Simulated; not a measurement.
Two-dimensional strain map in SiO$_{2}$

Theory: DFT r2SCAN, scalar-relativistic, plane waves, PAW. Cutoff 500 eV, Γ-centred 6×6×4 k-points, Gaussian smearing of 0.05 eV. No spin polarisation. Energies are free energies at this smearing, counted from the undisturbed cell; pressure is positive in compression.

Zero of the scan (relaxed at this level):

```yaml
crystal:
  lattice:
    - [4.92497, 0.00000, 0.00000]
    - [-2.46248, 4.26515, 0.00000]
    - [0.00000, 0.00000, 5.41747]
  atoms:
    - { symbol: Si, position: [0.46935, 0.00000, 0.33333] }
    - { symbol: Si, position: [0.00000, 0.46935, 0.66667] }
    - { symbol: Si, position: [0.53065, 0.53065, 0.00000] }
    - { symbol: O, position: [0.41339, 0.26840, 0.21493] }
    - { symbol: O, position: [0.73160, 0.14499, 0.54827] }
    - { symbol: O, position: [0.85501, 0.58661, 0.88160] }
    - { symbol: O, position: [0.26840, 0.41339, 0.78507] }
    - { symbol: O, position: [0.14499, 0.73160, 0.45173] }
    - { symbol: O, position: [0.58661, 0.85501, 0.11840] }
```

The cell is strained by p along both x and y and by q along z, fractional coordinates fixed. Points are written (p, q).

Energy above the undisturbed cell in meV/atom (a dash: not computed):

```
 p \ q  -0.050  -0.025  0.000  0.025  0.050
-0.050   207.2       ?      ?   71.4   62.0
-0.025       ?    47.9   23.0   14.9   21.9
 0.000    31.9     7.8    0.0    7.3   28.3
 0.025    22.1    14.1   21.0   41.5   74.3
 0.050    54.2    60.1   79.5  111.0      ?
```

Task: Fill in the withheld energies.

Result: (-0.050, -0.025): 142.3; (-0.050, 0.000): 97.6; (-0.025, -0.050): 90.9; (0.050, 0.050): 153.7.

Time and hardware: 25 of the runs behind this (r2SCAN single point; inputs of 9 atoms) took 7.5 to 13 s of wall time each (median 11 s), on 2 threads of Intel Xeon at 2.7 GHz or virtual AMD Turin (Zen 5). Launch command: `dft run input.yaml --threads 2 --pin off --max-ram 5120MiB --backend cpu --events-out ev --progress --plain --runs-dir out`. The hosts were shared, so the times are rough. The program was a development build.
